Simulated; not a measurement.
The system is Sn.

```xyz
2
Lattice="-2.9401 2.9401 1.5993 2.9401 -2.9401 1.5993 2.9401 2.9401 -1.5993" Properties=species:S:1:pos:R:3 pbc="T T T"
Sn    0.0000    0.0000    0.0000
Sn    0.0000    2.9401    0.7997
```

| Property | Result |
| --- | --- |
| Program | unnamed code |
| Task | relaxation of cell and atoms |
| Functional | RPBE |
| Dispersion | D3(BJ) |
| Potentials or basis | built-in PAW |
| Cutoff | 420 eV (not typed: the program's choice for these potentials) |
| k mesh | 9 × 9 × 9 |
| Occupations | fermi-dirac, width 0.05 eV |
| Spin | no spin polarisation |

At the start: volume 27.65 Å³/atom.

How do energy, volume and symmetry change on relaxing?

It ends after 7 steps and the volume is 21.90 Å³/atom (-20.8 %); space group I4_1/amd (No. 141, to 0.05 Å).

Step by step:
| step | energy change (eV) | largest force (eV/Å) | volume (Å³) |
| --- | --- | --- | --- |
| 1 | 0.0000 | 0.0000 | 55.30 |
| 2 | -0.5114 | 0.0000 | 48.12 |
| 3 | -0.6243 | 0.0000 | 42.77 |
| 4 | -0.6323 | 0.0000 | 44.02 |
| 5 | -0.6329 | 0.0000 | 43.81 |
| 6 | -0.6329 | 0.0000 | 43.80 |
| 7 | -0.6303 | 0.0000 | 43.80 |

Final structure:
```cif
data_structure
_symmetry_space_group_name_H-M 'P 1'
_symmetry_Int_Tables_number 1
_cell_length_a 4.1395
_cell_length_b 4.1395
_cell_length_c 4.1395
_cell_angle_alpha 97.139
_cell_angle_beta 97.139
_cell_angle_gamma 138.715
_cell_volume 43.80
loop_
_atom_site_label
_atom_site_type_symbol
_atom_site_fract_x
_atom_site_fract_y
_atom_site_fract_z
_atom_site_occupancy
Sn1 Sn 0.00000 0.00000 0.00000 1
Sn2 Sn 0.75000 0.25000 0.50000 1
```

Caveat: the volume moved by over 15 %; the plane-wave basis is chosen anew once the cell has moved, so the energies of steps on either side of that aren't comparable; the PAW data sets come from PBE, with cores solved anew for the run's functional, which leaves a small shift of forces and pressure.

Cost: the RPBE+D3(BJ) cell relaxation behind this (2 atoms in its input) needed 48 s (wall time) on 2 threads of Intel Xeon at 2.5 GHz (Skylake/Cascade Lake), with a peak memory of 0.4 GiB. Launch command: `dft run input.yaml --threads 2 --pin off --max-ram 5632MiB --backend cpu --events-out ev --progress --plain --runs-dir out`. The host was shared, and the program was a development build.
